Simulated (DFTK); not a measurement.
# CaH2O2 (Portlandite) (P-3m1) in DFTK: reference runs

Reference runs on CaH2O2 (Portlandite): the cell as given.

Program: DFTK 0.8.2. These are calculated values, not measurements. Logs are shortened: lines on timing, memory, paths and dates and some standing lists are left out, and cuts for length are marked.

### Step 1. The structure

Symmetry: P-3m1, No. 164, trigonal system. The conventional cell has a = 3.589 Å, b = 3.589 Å, c = 4.911 Å, α = 90.00°, β = 90.00°, γ = 120.00°. Ca (site symmetry -3m) has 6 O at 2.37 Å as nearest neighbours. Around O (site symmetry 3m) lie 1 H at 0.95 Å. H (site symmetry 3m) has 1 O at 0.95 Å as nearest neighbours.

### Step 2. Single point, PBEsol

run.jl reads:

```julia
using DFTK
using PseudoPotentialData
using Unitful, UnitfulAtomic
using LinearAlgebra, Printf
include("save.jl")
disable_threading()

# lattice vectors are the columns
lattice = austrip(1u"Å") * [         3.589        -1.7945            0.0;
                      0.0   3.1081651742            0.0;
                      0.0            0.0          4.911]
symbols   = [:Ca, :O, :O, :H, :H]
positions = [[0.0, 0.0, 0.0],
             [0.6666666667, 0.3333333333, 0.2341],
             [0.3333333333, 0.6666666667, 0.7659],
             [0.6666666667, 0.3333333333, 0.4285],
             [0.3333333333, 0.6666666667, 0.5715]]
pseudopotentials = PseudoFamily("dojo.nc.sr.pbesol.v0_4_1.standard.upf")
elements = Dict(s => ElementPsp(s, pseudopotentials) for s in unique(symbols))
atoms    = [elements[s] for s in symbols]

build_model(lattice, positions; symmetries=true) =
    model_DFT(lattice, atoms, positions;
              functionals=PBEsol(),
              temperature=austrip(0.05u"eV"),
              smearing=Smearing.FermiDirac(),
              symmetries)
Ecut  = 42.0  # hartree
kgrid = [9, 9, 6]
tol   = 1e-6
to_GPa = ustrip(uconvert(u"GPa", 1u"hartree/bohr^3"))

model = build_model(lattice, positions)
basis = PlaneWaveBasis(model; Ecut, kgrid)
display(basis)
scfres = self_consistent_field(basis;
                               tol,
                               nbandsalg=AdaptiveBands(model; n_bands_converge=17))
display(scfres.energies)
@printf "Fermi level: %.6f eV\n" ustrip(auconvert(u"eV", something(scfres.εF, NaN)))
forces = compute_forces_cart(scfres)
println("Forces (eV/Å)")
for (s, f) in zip(symbols, forces)
    @printf "%-3s %12.6f %12.6f %12.6f\n" s ustrip.(auconvert.(u"eV/Å", f))...
end
stress = compute_stresses_cart(scfres)
println("Stress (GPa)")
display(round.(stress * to_GPa; digits=4))
println("Levels at the first k-point (eV): ", round.(ustrip.(auconvert.(u"eV", scfres.eigenvalues[1][1:scfres.n_bands_converge])); digits=4))
save_scf!(scfres; forces, stress)
```

Potentials or basis: dojo.nc.sr.pbesol.v0_4_1.standard.upf (PBEsol).

Run with:

```
$ julia --threads=1 run.jl  # save.jl only writes the numbers to a file and isn't shown; printed stress counts tension as positive; times include loading and compiling
```

What it wrote:

```text
PlaneWaveBasis discretization:

    Ecut                 : 42.0 Ha
    fft_size             : (45, 45, 60), 121500 total points
    kgrid                : MonkhorstPack([9, 9, 6])
    num.   red. kpoints  : 486
    num. irred. kpoints  : 62

    Discretized Model(gga_x_pbe_sol+gga_c_pbe_sol, 3D):
        lattice (in Bohr)    : [6.78223   , -3.39111  , 0         ]
                               [0         , 5.87358   , 0         ]
                               [0         , 0         , 9.28044   ]
        unit cell volume     : 369.7 Bohr³

        atoms                : CaH₂O₂
        pseudopot. family    : PseudoFamily("dojo.nc.sr.pbesol.v0_4_1.standard.upf")

        num. electrons       : 24
        spin polarization    : none
        temperature          : 0.0018375 Ha
        smearing             : DFTK.Smearing.FermiDirac()

        terms                : Kinetic()
                               AtomicLocal()
                               AtomicNonlocal()
                               Ewald(nothing)
                               PspCorrection()
                               Hartree()
                               Xc(gga_x_pbe_sol, gga_c_pbe_sol)
                               Entropy()
n     Energy            log10(ΔE)   log10(Δρ)   Diag   Δtime
---   ---------------   ---------   ---------   ----   ------
  1   -72.77286890413                   -0.43    5.0    40.4s
  2   -72.86895654540       -1.02       -0.55    3.3    28.9s
  3   -72.94522887915       -1.12       -0.99    3.4    29.7s
  4   -72.95470262510       -2.02       -1.76    3.0    31.0s
  5   -72.95473319112       -4.51       -2.24    1.0    23.7s
  6   -72.95473785798       -5.33       -2.78    2.5    30.7s
  7   -72.95474022762       -5.63       -3.25    2.4    47.5s
  8   -72.95474045517       -6.64       -3.58    2.0    31.8s
  9   -72.95474052584       -7.15       -4.30    2.3    37.4s
 10   -72.95474052839       -8.59       -4.51    3.2    34.9s
 11   -72.95474052930       -9.04       -5.33    2.1    31.6s
 12   -72.95474052932      -10.74       -5.31    3.9    47.0s
 13   -72.95474052934      -10.83       -5.71    1.1    29.7s
 14   -72.95474052934      -11.39       -6.25    2.6    48.8s
Energy breakdown (in Ha):
    Kinetic             36.6739661
    AtomicLocal         -67.9347822
    AtomicNonlocal      -2.2559219
    Ewald               -45.5432429
    PspCorrection       1.6639164
    Hartree             20.7448645
    Xc                  -16.3035405
    Entropy             0.0000000

    total               -72.954740529341
Fermi level: 2.979484 eV
Forces (eV/Å)
Ca     -0.000000    -0.000000     0.000000
O      -0.000000     0.000000    -0.910360
O       0.000000    -0.000000     0.910360
H      -0.000000     0.000000     0.811531
H       0.000000    -0.000000    -0.811531
Stress (GPa)
3×3 StaticArraysCore.SMatrix{3, 3, Float64, 9} with indices SOneTo(3)×SOneTo(3):
 1.829  0.0     0.0
 0.0    1.829   0.0
 0.0    0.0    -2.6628
Levels at the first k-point (eV): [-35.9724, -17.5986, -16.9553, -16.9553, -16.3574, -15.1838, -4.5672, -2.534, -0.1894, -0.1894, 0.9279, 0.9279, 5.0311, 8.447, 8.8624, 8.8624, 9.282]
```

It took 16 min on 1 thread of AMD EPYC (Zen 3), shared host; peak memory 2.7 GiB.

Results:

* Free energy: -1985.1996 eV
* Pressure: -0.3 GPa
* Largest force: 0.910 eV/Å
* Band gap on the k mesh: 4.10 eV, direct

Forces on the atoms (eV/Å):
```
Ca   0.000  0.000  0.000
O    0.000  0.000 -0.910
O    0.000  0.000  0.910
H    0.000  0.000  0.812
H    0.000  0.000 -0.812
```

Caveat: an odd mesh through Γ misses points on the zone boundary, where band edges often lie.
